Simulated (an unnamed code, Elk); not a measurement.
Files that Elk wrote for HfB₂, in atomic units. Computed with Elk 11.2.3 with local patches, DFT, PBE, all-electron APW+lo, Dirac cores, scalar-relativistic bands.

```
CELL_PARAMETERS angstrom
3.14000 0.00000 0.00000
-1.57000 2.71932 0.00000
0.00000 0.00000 3.48000
ATOMIC_POSITIONS crystal
Hf 0.00000 0.00000 0.00000
B 0.33333 0.66667 0.50000
B 0.66667 0.33333 0.50000
```

The cell is COD entry 1510711, as deposited and not checked against the literature; nothing was relaxed.

The runs use a Γ-centred 11×11×8 k mesh, Fermi–Dirac smearing of 0.0816 eV, R·Kmax = 8 on the mean sphere radius, lmax = 10, no spin polarisation; the unnamed code's LAPW agrees with Elk's plain run of this crystal in finding no gap (where the two part, Elk's levels and gaps are left out).

EVALCORE.OUT

```
Species :    1 (Hf), atom :    1
 n =  1, l =  0, k =  1 :   -2395.450742    
 n =  2, l =  0, k =  1 :   -408.8418807    
 n =  2, l =  1, k =  1 :   -390.4071240    
 n =  2, l =  1, k =  2 :   -346.6023917    
 n =  3, l =  0, k =  1 :   -92.62889405    
 n =  3, l =  1, k =  1 :   -84.46477191    
 n =  3, l =  1, k =  2 :   -75.07665292    
 n =  3, l =  2, k =  2 :   -61.27555662    
 n =  3, l =  2, k =  3 :   -59.22826327    
 n =  4, l =  0, k =  1 :   -18.11695256    
 n =  4, l =  1, k =  1 :   -14.77305728    
 n =  4, l =  1, k =  2 :   -12.62457645    
 n =  4, l =  2, k =  2 :   -7.133540204    
 n =  4, l =  2, k =  3 :   -6.740063172    
Species :    2 (B), atom :    1
 n =  1, l =  0, k =  1 :   -5.880264953    
Species :    2 (B), atom :    2
 n =  1, l =  0, k =  1 :   -5.880264953
```

LINENGY.OUT

```
Species : 1 (Hf), atom : 1
 APW functions :
  l = 0, energy derivative = 0 :   0.1500000000    
  l = 1, energy derivative = 0 :   0.1500000000    
  l = 2, energy derivative = 0 :   0.1500000000    
  l = 3, energy derivative = 0 :   0.1500000000    
  l = 4, energy derivative = 0 :   0.1500000000    
  l = 5, energy derivative = 0 :   0.1500000000    
  l = 6, energy derivative = 0 :   0.1500000000    
  l = 7, energy derivative = 0 :   0.1500000000    
  l = 8, energy derivative = 0 :   0.1500000000    
  l = 9, energy derivative = 0 :   0.1500000000    
  l = 10, energy derivative = 0 :   0.1500000000    
 local-orbital functions :
  l.o. = 1, l = 0, energy derivative = 0 :   0.1500000000    
  l.o. = 1, l = 0, energy derivative = 1 :   0.1500000000    
  l.o. = 2, l = 1, energy derivative = 0 :   0.1500000000    
  l.o. = 2, l = 1, energy derivative = 1 :   0.1500000000    
  l.o. = 3, l = 2, energy derivative = 0 :   0.1500000000    
  l.o. = 3, l = 2, energy derivative = 1 :   0.1500000000    
  l.o. = 4, l = 3, energy derivative = 0 :   0.1500000000    
  l.o. = 4, l = 3, energy derivative = 1 :   0.1500000000    
  l.o. = 5, l = 3, energy derivative = 0 :   0.1500000000    
  l.o. = 5, l = 3, energy derivative = 0 :   0.6709398353E-01
  l.o. = 6, l = 0, energy derivative = 0 :   0.1500000000    
  l.o. = 6, l = 0, energy derivative = 0 :   -1.771868776    
  l.o. = 7, l = 1, energy derivative = 0 :   0.1500000000    
  l.o. = 7, l = 1, energy derivative = 0 :  -0.6083428170    
  l.o. = 8, l = 3, energy derivative = 0 :   0.1500000000    
  l.o. = 8, l = 3, energy derivative = 1 :   0.1500000000    
  l.o. = 8, l = 3, energy derivative = 2 :   0.1500000000    
Species : 2 (B), atom : 1
 APW functions :
  l = 0, energy derivative = 0 :   0.1500000000    
  l = 1, energy derivative = 0 :   0.1500000000    
  l = 2, energy derivative = 0 :   0.1500000000    
  l = 3, energy derivative = 0 :   0.1500000000    
  l = 4, energy derivative = 0 :   0.1500000000    
  l = 5, energy derivative = 0 :   0.1500000000    
  l = 6, energy derivative = 0 :   0.1500000000    
  l = 7, energy derivative = 0 :   0.1500000000    
  l = 8, energy derivative = 0 :   0.1500000000    
  l = 9, energy derivative = 0 :   0.1500000000    
  l = 10, energy derivative = 0 :   0.1500000000    
 local-orbital functions :
  l.o. = 1, l = 0, energy derivative = 0 :   0.1500000000    
  l.o. = 1, l = 0, energy derivative = 1 :   0.1500000000    
  l.o. = 2, l = 1, energy derivative = 0 :   0.1500000000    
  l.o. = 2, l = 1, energy derivative = 1 :   0.1500000000    
  l.o. = 3, l = 1, energy derivative = 0 :   0.1500000000    
  l.o. = 3, l = 1, energy derivative = 1 :   0.1500000000    
  l.o. = 3, l = 1, energy derivative = 2 :   0.1500000000    
Species : 2 (B), atom : 2
 APW functions :
  l = 0, energy derivative = 0 :   0.1500000000    
  l = 1, energy derivative = 0 :   0.1500000000    
  l = 2, energy derivative = 0 :   0.1500000000    
  l = 3, energy derivative = 0 :   0.1500000000    
  l = 4, energy derivative = 0 :   0.1500000000    
  l = 5, energy derivative = 0 :   0.1500000000    
  l = 6, energy derivative = 0 :   0.1500000000    
  l = 7, energy derivative = 0 :   0.1500000000    
  l = 8, energy derivative = 0 :   0.1500000000    
  l = 9, energy derivative = 0 :   0.1500000000    
  l = 10, energy derivative = 0 :   0.1500000000    
 local-orbital functions :
  l.o. = 1, l = 0, energy derivative = 0 :   0.1500000000    
  l.o. = 1, l = 0, energy derivative = 1 :   0.1500000000    
  l.o. = 2, l = 1, energy derivative = 0 :   0.1500000000    
  l.o. = 2, l = 1, energy derivative = 1 :   0.1500000000    
  l.o. = 3, l = 1, energy derivative = 0 :   0.1500000000    
  l.o. = 3, l = 1, energy derivative = 1 :   0.1500000000    
  l.o. = 3, l = 1, energy derivative = 2 :   0.1500000000
```

EFG.OUT

```
(electric field gradient tensor is in Cartesian coordinates)
Species :    1 (Hf), atom :    1
 EFG tensor :
  0.4616422687      0.2104912065E-10  0.7069153876E-16
  0.2104912065E-10  0.4616422686      0.1880236370E-16
  0.7069153876E-16  0.1880236370E-16 -0.9232845373    
 trace :   0.1665334537E-14
 eigenvalues :
 -0.9232845373      0.4616422686      0.4616422687    
Species :    2 (B), atom :    1
 EFG tensor :
  0.3917365972E-02 -0.9129201659E-10 -0.1614518064E-15
 -0.9129201659E-10  0.3917365870E-02 -0.3615583446E-16
 -0.1614518064E-15 -0.3615583446E-16 -0.7834731842E-02
 trace :   0.2428612866E-16
 eigenvalues :
 -0.7834731842E-02  0.3917365816E-02  0.3917366025E-02
Species :    2 (B), atom :    2
 EFG tensor :
  0.3917365972E-02 -0.9129203110E-10  0.1568255570E-15
 -0.9129203110E-10  0.3917365870E-02 -0.5233735354E-16
  0.1568255570E-15 -0.5233735354E-16 -0.7834731842E-02
 trace :  -0.1214306433E-16
 eigenvalues :
 -0.7834731842E-02  0.3917365816E-02  0.3917366025E-02
```

Question: Convert the first atom's largest eigenvalue in EFG.OUT to Vzz in SI units.

Answer: Elk prints second derivatives of an electron's potential energy, so Vzz = −(-0.9233) × 9.7174×10²¹ V/m² = 8.97×10²¹ V/m².

Question: The reference level, the Fermi level, lies at 0.49469 Ha. How far below it, in eV, is the 3d5/2 level of the first atom?

Answer: 1625.1 eV.

Wall times with 3 atoms in the input: unnamed code, 59 s, on one thread of Arm Neoverse V1. The hosts were shared with other jobs. The unnamed code was a development build.
